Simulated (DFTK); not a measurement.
HfS2 under changes of volume

One of the cells (23.157 Å³/atom); the others are scaled copies at fixed shape and fractional positions:

```
CELL_PARAMETERS angstrom
3.63966 0.00000 0.00000
-1.81983 3.15204 0.00000
0.00000 0.00000 6.05556
ATOMIC_POSITIONS crystal
Hf 0.00000 0.00000 0.00000
S 0.33333 0.66667 0.23605
S 0.66667 0.33333 0.76395
```

The cell is a database's computed one.

* Program: DFTK 0.8.2
* Functional: PBEsol
* Potentials or basis: dojo.nc.sr.pbesol.v0_4_1.standard.upf (PBEsol)
* Cutoff: 952 eV
* k mesh: 8 × 8 × 5
* Occupations: fermi-dirac, width 0.05 eV
* Spin: no spin polarisation

```tsv
volume (Å³/atom)	energy over the lowest point (meV/atom)	pressure (GPa)	gap on the mesh (eV)	largest force (eV/Å)
21.768	14.23	4.8	1.07	0.768
22.231	?	?	?	?
22.694	0.00	0.3	1.12	0.208
23.157	1.97	-1.6	1.14	0.043
23.620	9.21	-3.4	1.16	0.276
24.084	21.21	-4.9	1.18	0.493
24.547	37.50	-6.3	1.19	0.694
```

Question: What does the run at 22.231 Å³/atom give?

Answer: Energy over the lowest point 3.88 meV/atom; pressure 2.4 GPa; gap on the mesh 1.09 eV; largest force 0.478 eV/Å.

Worked out: A Birch-Murnaghan fit of order 3 (a polynomial in V^(-2/3)) to the other rows has its minimum at 22.76 Å³/atom with B0 = V·E''(V) = 98 GPa and B' = 4.1 at fixed shape and positions, which overstates the stiffness. It gives 3.88 meV/atom at 22.231 Å³/atom, against the run's 3.88, and -dE/dV = 2.4 GPa, against 2.4. A straight line through the other rows of the gap, of slope 1.01 eV per unit of ln V, gives 1.10 eV, against the run's 1.09.

Energies are extrapolated to zero smearing.

Caveats: spin-orbit coupling is left out, which moves the levels of the heavy elements; an odd mesh through Γ misses points on the zone boundary, where band edges often lie; this functional lacks dispersion, which binds the layers, so the pressure and a relaxed spacing across them are unreliable.

Run times: 7 timed runs behind this (PBEsol single point; inputs of 3 atoms) took 71 to 85 s of wall time each (median 81 s), on one thread of Intel Xeon 6975P-C (Granite Rapids). Launch command: `julia --threads=1 run.jl`. The hosts were shared, so the times are rough.
